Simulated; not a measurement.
## Hg on a Ga site in GaN

All numbers are calculated (PBEsol, collinear spin where a state has unpaired electrons to hold, no spin-orbit coupling; PAW set soft_2, 420 eV, k-mesh 2×2×2 shifted by half a step), not measured.

The relaxed host crystal (Kohn–Sham gap 1.88 eV over the whole zone):

```
CELL_PARAMETERS angstrom
3.18280 0.00000 0.00000
-1.59140 2.75639 0.00000
0.00000 0.00000 5.18520
ATOMIC_POSITIONS crystal
Ga 0.66667 0.33333 0.49917
Ga 0.33333 0.66667 0.99917
N 0.66667 0.33333 0.87583
N 0.33333 0.66667 0.37583
```

Supercell of 36 atoms, rows of the matrix [[-1,1,1],[-1,-2,1],[2,1,1]] times the cell vectors; Hg on a Ga site at (0.667, 0.333, 0.499) in fractions of the cell above. Atoms are relaxed at the host's cell; charged cells sit in a uniform background.

The defect was relaxed in the charges 0, -1. Distances from the Hg atom (Å), by shell of the perfect crystal:

| shell | perfect crystal | state A | state B |
| --- | --- | --- | --- |
| 4 N | 1.95 | 2.19 (2.16 to 2.20) | 2.20 (2.19 to 2.21) |
| 12 Ga | 3.18 | 3.21 (3.17 to 3.28) | 3.20 (3.17 to 3.27) |
| 1 N | 3.23 | 3.32 | 3.32 |

| state | moment of the cell (μB) | moment on Hg (μB) | gap of the cell on the mesh (eV) | carriers |
| --- | --- | --- | --- | --- |
| A | 1.00 | 0.07 | 0.00 | in a band of the host or near its edge |
| B | 0.00 | 0.00 | 2.64 | none in the bands |

On this mesh the host's own supercell has a gap of 3.24 eV.

Which state has which charge?

A has charge 0; B has charge -1.

At charge 0 a carrier lies in a band of the host or at its edge (levels aligned by the semicore states), so it isn't shown to be bound to the defect (semilocal functionals spread carriers too far and can miss a bound one), and no level is taken from that state.

No formation energy is given, since the neutral cell holds a carrier in a band.

Relaxed cell at charge -1:

```
GaN Hg_Ga charge -1
1.0
    -4.7742    2.7564    5.1852
     0.0000   -5.5128    5.1852
     4.7742    2.7564    5.1852
Hg Ga N
1 17 18
Direct
  0.3930 0.7264 0.3930
  0.7226 0.3891 0.3868
  0.0557 0.7201 0.7226
  0.0557 0.0559 0.3868
  0.3868 0.3891 0.7226
  0.7226 0.7201 0.0557
  0.7209 0.0542 0.7209
  0.0533 0.3867 0.0533
  0.3868 0.0559 0.0557
  0.7830 0.7793 0.4460
  0.1078 0.4411 0.4437
  0.4460 0.7793 0.7830
  0.4460 0.1163 0.4460
  0.7769 0.4451 0.7769
  0.1078 0.7770 0.1078
  0.1118 0.1102 0.7769
  0.4437 0.4411 0.1078
  0.7769 0.1102 0.1118
  0.5336 0.8670 0.5336
  0.8450 0.5149 0.5129
  0.1816 0.8463 0.8450
  0.1816 0.1783 0.5129
  0.5129 0.5149 0.8450
  0.8450 0.8463 0.1816
  0.8474 0.1807 0.8474
  0.1793 0.5126 0.1793
  0.5129 0.1783 0.1816
  0.5886 0.5500 0.2166
  0.9022 0.2356 0.2369
  0.2166 0.5500 0.5886
  0.2166 0.9219 0.2166
  0.5712 0.2415 0.5712
  0.9022 0.5702 0.9022
  0.9082 0.9045 0.5712
  0.2369 0.2356 0.9022
  0.5712 0.9045 0.9082
```

Caveats: semilocal functionals make gaps too small, which shifts levels too; small supercell, so energies and levels can be off by tenths of an eV; the atoms kept the symmetry of the start, so a distorted state could lie lower.

Run times: 6 of the runs behind this needed 1.8 to 71 s of wall time each (median 12 s), on 8 threads of Arm Neoverse V1. For example: PBEsol single point (36 atoms), 4 s; PBEsol cell relaxation (4 atoms), 4.3 s; PBEsol phonon run, 19 s; PBEsol relaxation (2 runs, 36 atoms), 25 to 71 s each. Launch command: `dft run input.yaml --threads 8 --pin off --max-ram 16384MiB --backend cpu --events-out ev --progress --plain --runs-dir out`. This isn't a like-for-like benchmark. The machines were shared, so the times are rough. The program was a development build.
